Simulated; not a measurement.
# Na₃VH₆O₇: Quadrupolar parameters

The cell is a Materials Project structure (computed, not necessarily an observed phase), ions relaxed with PBE at fixed cell.

```cif
data_structure
_symmetry_space_group_name_H-M 'P 1'
_symmetry_Int_Tables_number 1
_cell_length_a 5.5886
_cell_length_b 5.5886
_cell_length_c 5.5886
_cell_angle_alpha 100.004
_cell_angle_beta 100.004
_cell_angle_gamma 100.004
_cell_volume 165.49
loop_
_atom_site_label
_atom_site_type_symbol
_atom_site_fract_x
_atom_site_fract_y
_atom_site_fract_z
_atom_site_occupancy
Na1 Na 0.61904 0.17745 0.42383 1
Na2 Na 0.42383 0.61904 0.17745 1
Na3 Na 0.17745 0.42383 0.61904 1
V4 V 0.99769 0.99769 0.99769 1
H5 H 0.88308 0.75227 0.51309 1
H6 H 0.51309 0.88308 0.75227 1
H7 H 0.75227 0.51309 0.88308 1
H8 H 0.91859 0.61513 0.25617 1
H9 H 0.25617 0.91859 0.61513 1
H10 H 0.61513 0.25617 0.91859 1
O11 O 0.21600 0.21600 0.21600 1
O12 O 0.00409 0.04247 0.69833 1
O13 O 0.69833 0.00409 0.04247 1
O14 O 0.04247 0.69833 0.00409 1
O15 O 0.83603 0.58520 0.39646 1
O16 O 0.39646 0.83603 0.58520 1
O17 O 0.58520 0.39646 0.83603 1
```

Atom numbers follow the list; atoms alike are taken as one site, whose name carries the number of the first.

Method: Kohn–Sham DFT, PBE, plane waves and PAW, scalar-relativistic, 420 eV cutoff, Γ-centred 5×5×5 k-points, Fermi–Dirac smearing 0.02 eV.

V_zz is the principal component of the electric field gradient with the largest magnitude, η = (V_xx − V_yy)/V_zz and C_Q = eQV_zz/h. ν_Q = 3|C_Q|/[2I(2I − 1)].

Na-23: I = 3/2, Q = 104.0 mb; 51V: I = 7/2, Q = -52.00 mb; ²H: I = 1, Q = 2.858 mb; ¹⁷O: I = 5/2, Q = -25.58 mb. Nuclear quadrupole moments: year-2017 set (Pyykkö).

```json
{"site": "Na", "atoms (order as listed)": "1, 2, 3", "first shell": "6 O at 2.33–2.72 Å", "C_Q (MHz)": "-2.00", "η": "0.22", "ν_Q (MHz)": "0.998"}
{"site": "V", "atoms (order as listed)": "4", "first shell": "4 O at 1.71–1.74 Å", "C_Q (MHz)": "3.46", "η": "0.00", "ν_Q (MHz)": "0.247"}
{"site": "H5", "atoms (order as listed)": "5, 6, 7", "first shell": "1 O at 1.00 Å; also 1 O at 1.72 Å", "C_Q (MHz)": "0.190", "η": "0.12", "ν_Q (MHz)": "0.285"}
{"site": "H8", "atoms (order as listed)": "8, 9, 10", "first shell": "1 O at 1.00 Å; also 1 O at 1.77 Å", "C_Q (MHz)": "0.202", "η": "0.11", "ν_Q (MHz)": "0.303"}
{"site": "O11", "atoms (order as listed)": "11", "first shell": "1 V at 1.71 Å; also 3 Na at 2.41 Å", "C_Q (MHz)": "-0.873", "η": "0.00", "ν_Q (MHz)": "0.131"}
{"site": "O12", "atoms (order as listed)": "12, 13, 14", "first shell": "1 V at 1.74 Å; also 2 H at 1.72–1.77 Å, 2 Na at 2.33–2.72 Å", "C_Q (MHz)": "-0.831", "η": "0.99", "ν_Q (MHz)": "0.125"}
{"site": "O15", "atoms (order as listed)": "15, 16, 17", "first shell": "2 H at 1.00 Å, angle 103°; also 3 Na at 2.43–2.48 Å", "C_Q (MHz)": "7.45", "η": "0.81", "ν_Q (MHz)": "1.12"}
```

An axis of threefold or higher order runs through V and O11, so V_zz lies along it and η is zero. At H5 and H8 V_zz points along its bond to O (within 3°) in each case.

The lattice is static: at room temperature water may turn and average the couplings of its hydrogen. Where η is near 1 the sign of V_zz means little.

Time and hardware: the run behind this (17 atoms in its input) took 2.7 min of wall time on one thread of Intel Xeon Platinum 8259CL (Skylake/Cascade Lake). Launch command: `dft run input.yaml --threads 1 --pin off --max-ram 2560MiB --backend cpu --events-out ev --progress --plain --runs-dir out`. The host was shared with other jobs. The program was a development build.
